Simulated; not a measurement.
Tl₂O₃: what each run costs

Cell: 40 atoms, space group Ia-3, a = 9.195 Å, b = 9.195 Å, c = 9.195 Å, α = 109.47°, β = 109.47°, γ = 109.47°.

All runs are DFT with the program on 4 threads of Arm Neoverse V1 (aarch64; 8 cores open to the job, memory cap 8.0 GiB, no GPU), a shared host.

(1) Rank the runs by wall time, shortest first.
A. core holes on 3 sites, PBE, 420 eV, 4×4×4 k-points, smearing 0.05 eV
B. single point, PBE, 420 eV, 4×4×4 k-points, smearing 0.05 eV
C. single point, PBE, 420 eV, 3×3×3 k-points, smearing 0.02 eV

## Answers

(1) C (20 s, 2.4 GiB), B (36 s, 2.8 GiB), A (23 min, 6.8 GiB).
